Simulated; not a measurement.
Zone-centre phonons of GaP at 3 GPa: input and output

These are results of an electronic-structure code, DFT PBE, scalar-relativistic, plane waves, PAW, not measurements.

Launched with:
```bash
dft run input.yaml --threads 1 --pin off --max-ram 3072MiB --backend cpu --events-out ev --progress --plain --runs-dir out
```

Input (bare energies are in eV):
```yaml
crystal:
  lattice:
    - [3.8343904158, 0.0, 0.0]
    - [-1.9171952079, 3.3206795081, 0.0]
    - [0.0, 0.0, 6.3213902842]
  atoms:
    - { symbol: Ga, position: [0.6666666667, 0.3333333333, 0.5000972036] }
    - { symbol: Ga, position: [0.3333333333, 0.6666666667, 9.72036e-05] }
    - { symbol: P, position: [0.6666666667, 0.3333333333, 0.8739027964] }
    - { symbol: P, position: [0.3333333333, 0.6666666667, 0.3739027964] }
basis:
  ecutwfc: 420
kpoints:
  mp_grid: { grid: [12, 12, 4] }
hamiltonian:
  xc: pbe
scf:
  occupations: { method: fixed }
output:
  eigenvalues: true
phonons:
  method: dfpt
  dielectric: true
  rigid_motions: translations
  eigenvectors: true
```

Results section of the output:
```
--- Phonons (Γ-DFPT): 4 representative perturbations + reference, on 164 of 576 k-points (Σ response iterations 14) ---
  k mesh reduced under 2 symmetry operations, with k and −k counted as one. Each operation leaves every solved perturbation unchanged. A smaller set is not considered because the run solves the response ...
  ASR residual: 3.397e-5 → 0.000e0 eV/Å²; symmetrization residual: 1.296e-5 eV/Å²
  ASR residual per site (eV/Å²): 3.34e-5 3.34e-5 3.40e-5 3.40e-5
  Γ frequencies (cm⁻¹): 0.00 0.00 0.00 73.87 73.87 230.59 352.88 352.88 357.85 360.75 360.75 371.45
  ε∞ (high-frequency dielectric tensor):
        9.949806    -0.000000    -0.000000
       -0.000000     9.949806    -0.000000
       -0.000000    -0.000000    10.364824
  ε⁰ (static dielectric tensor: ions relaxed, cell fixed):
       11.749481    -0.000000    -0.000000
       -0.000000    11.749481     0.000000
       -0.000000     0.000000    12.509183
  ε⁰ − ε∞ (ionic part):
        1.799675    -0.000000     0.000000
       -0.000000     1.799675     0.000000
        0.000000     0.000000     2.144359
  softest optical mode at Γ: 73.87 cm⁻¹; the repairs (sum rule, projections) moved no ω² at Γ by more than (1.29 cm⁻¹)²
  Born effective charges Z* (e; rows j = field, columns β = displacement):
    site 0:
         2.02687   -0.00000   -0.00000
        -0.00000    2.02687    0.00000
        -0.00000   -0.00000    2.19465
    site 1:
         2.02687   -0.00000   -0.00000
         0.00000    2.02687   -0.00000
        -0.00000   -0.00000    2.19465
    site 2:
        -2.02687   -0.00000    0.00000
         0.00000   -2.02687    0.00000
         0.00000    0.00000   -2.19465
    site 3:
        -2.02687    0.00000    0.00000
         0.00000   -2.02687   -0.00000
         0.00000   -0.00000   -2.19465
  Z* charge neutrality: 3.086e-2 e pre-enforcement
  solved inside a basis spanned on kpoints, on 12×12×4 k-points, its susceptibility summed on 14×14×8: ε∞ is read to err by 5.4e-2, Z* by 2.7e-2 e (field_mesh: kpoints solves on kpoints); Z* is corrected for ...
  optical modes at Γ without the LO–TO term, one row a degenerate level:
      ω (cm⁻¹) modes IR ((D/Å)²/amu)
         73.87      2             0.0000
        230.59      1             0.0000
        352.88      2             0.0000
        357.85      1            10.3626
        360.75      2            17.6775
        371.45      1             0.0000
  optical modes at Γ + LO–TO along q̂ = [1.0000, 0.0000, 0.0000]:
      ω (cm⁻¹) modes IR ((D/Å)²/amu)
         73.87      2             0.0000
        230.59      1             0.0000
        352.88      2             0.0000
        357.85      1            10.3626
        360.75      1             8.8387
        371.45      1             0.0000
        392.02      1             8.8387
  optical modes at Γ + LO–TO along q̂ = [0.0000, 1.0000, 0.0000]:
      ω (cm⁻¹) modes IR ((D/Å)²/amu)
         73.87      2             0.0000
        230.59      1             0.0000
        352.88      2             0.0000
        357.85      1            10.3626
        360.75      1             8.8387
        371.45      1             0.0000
        392.02      1             8.8387
  optical modes at Γ + LO–TO along q̂ = [0.0000, 0.0000, 1.0000]:
      ω (cm⁻¹) modes IR ((D/Å)²/amu)
         73.87      2             0.0000
        230.59      1             0.0000
        352.88      2             0.0000
        360.75      2            17.6775
        371.45      1             0.0000
        393.13      1            10.3626
```

The run took 5.4 min on 1 thread of Intel(R) Xeon(R) Platinum 8488C (Sapphire Rapids), on a shared host, peak memory 1.5 GiB.

The run warned that the force constants aren't converged on this k mesh, so the frequencies and all that is formed from them are rough.

This wurtzite form isn't the usual stable structure of the compound at low pressure.